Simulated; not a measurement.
# InAgS2: trial inputs, part 2 of 2

Aim: change settings of a sound input for InAgS2 at random, sound and unsound, see how each run ends, and step back from each failure until it runs.

DFT PBE, scalar-relativistic, plane waves, PAW for the reference; the trials change it, as their inputs show.

These settings were drawn at random to show what each does; none of the numbers is a converged property of the crystal.

The input of step 2, to which the differences refer:

```yaml
crystal:
  lattice:
    - [1.8799455725, 1.0853870823, 6.4547556852]
    - [-1.8799455725, 1.0853870823, 6.4547556852]
    - [0.0, -2.1707741647, 6.4547556852]
  atoms:
    - { symbol: In, position: [0.0, 0.0, 0.0] }
    - { symbol: Ag, position: [0.5, 0.5, 0.5] }
    - { symbol: S, position: [0.735, 0.735, 0.735] }
    - { symbol: S, position: [0.265, 0.265, 0.265] }
basis:
  ecutwfc: 420
kpoints:
  mp_grid: { grid: [6, 6, 6] }
hamiltonian:
  xc: pbe
scf:
  occupations: { method: gaussian, width: 0.1 }
output:
  forces: true
  stress: true
  eigenvalues: true
```

### 7 Trial 5

input.yaml: that of step 2 with these lines changed.

```diff
@@ -18,2 +18,5 @@
   occupations: { method: gaussian, width: 0.1 }
+  lower_state_search: "off"
+  max_iter: 30
+  convergence: { dr2_threshold: "1e-4 eV" }
 output:
```

Command:

```bash
dft run input.yaml --threads 1 --pin off --max-ram 1331MiB --backend cpu --events-out ev --progress --plain --runs-dir out
```

The program printed, shortened:

```text
Warning: scf.convergence.dr2_threshold = 1e-4 eV is looser than this run's default, which is 1e-7 eV or tighter. The error in the forces grows as the threshold's square root, so leave the key out unless less accurate forces are enough
Warning: output.stress: scf.convergence.dr2_threshold = 1e-4 eV is looser than the 4e-10 eV advised for a printed stress (1e-10 eV for each atom of the cell: 4). What an SCF threshold leaves in a stress goes as its square root, and in the free energy as the threshold itself, and one [...]
Warning: RAYON_NUM_THREADS=1 ignored (pool sized by the plan → 1); use --threads N
[...]
Pseudopotentials: kind: paw
Pseudopotential: In, paw, valence charge 13, recommended cutoff 420 eV (normal), In.paw
Pseudopotential: Ag, paw, valence charge 19, recommended cutoff 420 eV (normal), Ag.paw
Pseudopotential: S, paw, valence charge 6, recommended cutoff 420 eV (normal), S.paw
Functional definition: PBE
[...]
Crystal: 4 atoms, lattice volume = 79.024 Å³
Basis set: ecut = 420 eV, 1539 PW (Γ), FFT grids on a1−a3, a2−a3, a3, exchange–correlation on 54×54×96 points (8 copies of the dense FFT grid, shifted against one another)
Bands: 27, of which v1, the nominal top of the filled ones, is band 22 counted from 1 (21 counted from 0)
Symmetry: 12 space group operations
Space group: R-3m (ITA 166), of the structure as read, at distance tolerance 4.3e-5 Å
k-points: 32 of 216
[...]
SCF iter   1: F=—  HF=-14993.520192 eV  |F-HF|=—  |Δ(HF+E_count)|=         —  Δρ=1.34e-3  dr2=1.06e-3  ethr=1.77e-3  ⟨swp⟩=5.5  Hψ=3504  notcnv=0
[...]
SCF iter   6: F=-14993.520273 eV  HF=-14993.520273 eV  |F-HF|=2.05e-8  |Δ(HF+E_count)|=   3.11e-7  Δρ=7.63e-6  dr2=6.50e-8  ethr=9.50e-10  ⟨swp⟩=4.2  Hψ=2899  notcnv=0
[...]
SCF converged after 6 iterations
Free energy (F): -14993.520273 eV
[...]
E sigma→0 (E₀):  -14993.520273 eV
Entropy (-TS):   -0.000000 eV (-0.000 meV/atom)
Fermi energy:    10.084705 eV
[...]
--- Forces (eV/Å), atoms counted from 1 ---
  atom   1  In    -0.00000000     0.00000000    -0.00000000
  atom   2  Ag    -0.00000000     0.00000000    -0.00000000
  atom   3  S      0.00000000    -0.00000000     1.90008781
  atom   4  S      0.00000000     0.00000000    -1.90008781
[...]
--- Stress (GPa, compression-positive) ---
        7.052233       0.000000       0.000000
        0.000000       7.052233      -0.000000
        0.000000      -0.000000       7.450946
  P = ⅓ Tr σ = 7.1851 GPa (71.851 kbar)
--- Band table (eV; the first three rows and the last of 32) ---
[... band rows left out ...]
[...]
```

Run time: 5.4 s. Hardware: 1 thread of an Arm CPU, shared host; peak memory 0.36 GiB.

The run converges in 6 SCF iterations on 32 irreducible k-points: the reference's energy to 0.01 meV per atom, pressure 7.19 GPa, largest force 1.900 eV/Å, gap between the k-points 0.65 eV. It warns that the SCF threshold is loose for the forces; that the typed SCF threshold is loose for the stress.

### 8 Trial 6

input.yaml: that of step 2 with these lines changed.

```diff
@@ -15,5 +15,7 @@
 hamiltonian:
-  xc: pbe
+  xc: pbesol
 scf:
-  occupations: { method: gaussian, width: 0.1 }
+  occupations: { method: fermi }
+  convergence: { dr2_threshold: "1e-3 eV" }
+  max_iter: 57
 output:
```

Command:

```bash
dft run input.yaml --threads 1 --pin off --max-ram 1331MiB --backend cpu --events-out ev --progress --plain --runs-dir out
```

The program printed:

```text
Error: YAML parse error: error: line 18 column 26: unknown occupation method `fermi` (expected fermi_dirac | gaussian | methfessel_paxton | cold | fixed | tetrahedron | tetrahedron_uncorrected | explicit)
  --> <input>:18:26
   |
16 |   xc: pbesol
17 | scf:
18 |   occupations: { method: fermi }
   |                          ^ unknown occupation method `fermi` (expected fermi_dirac | gaussian | methfessel_paxton | cold | fixed | tetrahedron | tetrahedron_uncorrected | explicit)
19 |   convergence: { dr2_threshold: "1e-3 eV" }
20 |   max_iter: 57
   |
```

Wall time 0.01 s (1 thread, shared host); peak memory 0.05 GiB.

The program refuses the input.

### 9 Trial 6, with the occupations set back

input.yaml: that of step 8 with these lines changed.

```diff
@@ -17,3 +17,3 @@
 scf:
-  occupations: { method: fermi }
+  occupations: { method: gaussian, width: 0.1 }
   convergence: { dr2_threshold: "1e-3 eV" }
```

Command:

```bash
dft run input.yaml --threads 1 --pin off --max-ram 1331MiB --backend cpu --events-out ev --progress --plain --runs-dir out
```

The program printed, shortened:

```text
Warning: scf.convergence.dr2_threshold = 1e-3 eV is looser than this run's default, which is 1e-7 eV or tighter. The error in the forces grows as the threshold's square root, so leave the key out unless less accurate forces are enough
Warning: output.stress: scf.convergence.dr2_threshold = 1e-3 eV is looser than the 4e-10 eV advised for a printed stress (1e-10 eV for each atom of the cell: 4). What an SCF threshold leaves in a stress goes as its square root, and in the free energy as the threshold itself, and one [...]
Warning: RAYON_NUM_THREADS=1 ignored (pool sized by the plan → 1); use --threads N
[...]
Pseudopotentials: kind: paw
Pseudopotential: In, paw, valence charge 13, recommended cutoff 420 eV (normal), In.paw
Pseudopotential: Ag, paw, valence charge 19, recommended cutoff 420 eV (normal), Ag.paw
Pseudopotential: S, paw, valence charge 6, recommended cutoff 420 eV (normal), S.paw
Functional definition: PBEsol
[...]
Crystal: 4 atoms, lattice volume = 79.024 Å³
Basis set: ecut = 420 eV, 1539 PW (Γ), FFT grids on a1−a3, a2−a3, a3, exchange–correlation on 54×54×96 points (8 copies of the dense FFT grid, shifted against one another)
Bands: 27, of which v1, the nominal top of the filled ones, is band 22 counted from 1 (21 counted from 0)
Symmetry: 12 space group operations
Space group: R-3m (ITA 166), of the structure as read, at distance tolerance 4.3e-5 Å
k-points: 32 of 216
[...]
SCF iter   1: F=—  HF=-14818.598072 eV  |F-HF|=—  |Δ(HF+E_count)|=         —  Δρ=6.47e-3  dr2=3.94e-2  ethr=1.77e-3  ⟨swp⟩=5.5  Hψ=3492  notcnv=0
[...]
SCF iter   6: F=-14818.585896 eV  HF=-14818.585895 eV  |F-HF|=1.65e-7  |Δ(HF+E_count)|=   1.20e-6  Δρ=1.71e-5  dr2=2.28e-7  ethr=5.03e-9  ⟨swp⟩=4.7  Hψ=3165  notcnv=0
[...]
SCF converged after 6 iterations
Free energy (F): -14818.585896 eV
[...]
E sigma→0 (E₀):  -14818.585895 eV
Entropy (-TS):   -0.000001 eV (-0.000 meV/atom)
Fermi energy:    9.940747 eV
[...]
--- Forces (eV/Å), atoms counted from 1 ---
  atom   1  In     0.00000000    -0.00000000     0.00000000
  atom   2  Ag     0.00000000    -0.00000000    -0.00000000
  atom   3  S      0.00000000    -0.00000000     1.84261576
  atom   4  S      0.00000000     0.00000000    -1.84261576
[...]
--- Stress (GPa, compression-positive) ---
        2.714262       0.000000       0.000000
        0.000000       2.714262      -0.000000
        0.000000      -0.000000       2.985647
  P = ⅓ Tr σ = 2.8047 GPa (28.047 kbar)
--- Band table (eV; the first three rows and the last of 32) ---
[... band rows left out ...]
[...]
```

Run time: 5.3 s. Hardware: 1 thread of an Arm CPU, shared host; peak memory 0.37 GiB.

The run converges in 6 SCF iterations on 32 irreducible k-points: pressure 2.80 GPa, largest force 1.843 eV/Å, gap between the k-points 0.57 eV. It warns that the SCF threshold is loose for the forces; that the typed SCF threshold is loose for the stress.

### 10 Results

The summary covers parts 1 to 2.

```
trial                                                                                                                    keys drawn  first outcome         set back  last run, energy against the reference (per atom)  its CPU time
    1                                                                                                   the structure, the k-points      converged             none                                            732 meV         1.6 s
    2                                       the Hubbard term, the band count, the wavefunction cutoff, the k-points, the functional      converged             none                                                n/a         3.7 s
    3  the structure, the dispersion correction, the SCF limits, the k-points, the outputs asked, the spin settings, the functional      converged             none                                                n/a         3.3 s
    4                                                                     the k-points, the mixing, the occupations, the functional      converged             none                                                n/a         6.2 s
    5                                                                                   the SCF limits, the search for lower states      converged             none                                           0.00 meV         5.3 s
    6                                                                               the SCF limits, the occupations, the functional        refused  the occupations                                                n/a         5.2 s
```

Of the 6 drawn inputs in this table 5 converged at once. Energies (at zero smearing) are compared only where functional, U, dispersion, potentials, charge, fields and number of atoms are the reference's. These settings were drawn at random to show what each does; none of the numbers is a converged property of the crystal.
